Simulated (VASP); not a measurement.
PdRh:

```
Pd Rh
1.0
     1.37921    0.79629    4.49525
    -1.37921    0.79629    4.49525
     0.00000   -1.59258    4.49525
Pd Rh
1 1
Direct
  0.00000 0.00000 0.00000
  0.50000 0.50000 0.50000
```

The cell comes from a database or a generator and needn't be the stable form of this composition.

| Quantity | Value |
| --- | --- |
| Program | VASP 6.6.1 |
| Task | relaxation of cell and atoms |
| Functional | PBEsol |
| Potentials or basis | VASP PAW PBE potentials, release 64 (Pd, Rh_pv) |
| Cutoff | 600 eV |
| k mesh | 10 × 10 × 10 |
| Occupations | fermi-dirac, width 0.05 eV |
| Spin | no spin polarisation |

At the start: pressure -12.3 GPa; volume 14.81 Å³/atom.

Problem. Where does the relaxation end?

Solution. Over 15 steps the energy falls by 33.8 meV/atom and the volume is 13.98 Å³/atom (-5.6 %); space group R-3m (No. 166, to 0.05 Å).

Step by step:
```tsv
step	energy change (eV)	largest force (eV/Å)	pressure (GPa)	volume (Å³)
1	0.0000	0.0000	-12.32	29.62
2	0.2421	0.0000	37.51	25.00
3	-0.0674	0.0000	-0.55	28.03
4	-0.0675	0.0000	-0.04	27.98
5	-0.0675	0.0000	0.24	27.94
6	-0.0676	0.0000	-0.40	28.02
7	-0.0676	0.0000	-0.10	27.99
8	-0.0676	0.0000	-0.05	27.99
9	-0.0676	0.0000	-0.34	28.00
10	-0.0676	0.0000	-0.25	27.99
11	-0.0676	0.0000	-0.27	27.99
12	-0.0676	0.0000	-0.23	27.99
13	-0.0676	0.0000	0.35	27.92
14	-0.0676	0.0000	-0.02	27.97
15	-0.0676	0.0000	0.04	27.96
```

Final structure:
```
Pd Rh
1.0
     1.35436    0.78194    4.40070
    -1.35436    0.78194    4.40070
     0.00000   -1.56388    4.40070
Pd Rh
1 1
Direct
  0.00000 0.00000 0.00000
  0.50000 0.50000 0.50000
```

Caveat: the PAW data sets were made with another functional, which shifts forces and pressure a little.

The PBEsol cell relaxation behind this (2 atoms in its input) took 14 min of wall time on one MPI rank of Intel Xeon Platinum 8488C (Sapphire Rapids). Command: `mpirun -np 1 vasp_std > vasp.out`. The host was shared with other jobs, which can slow a run.
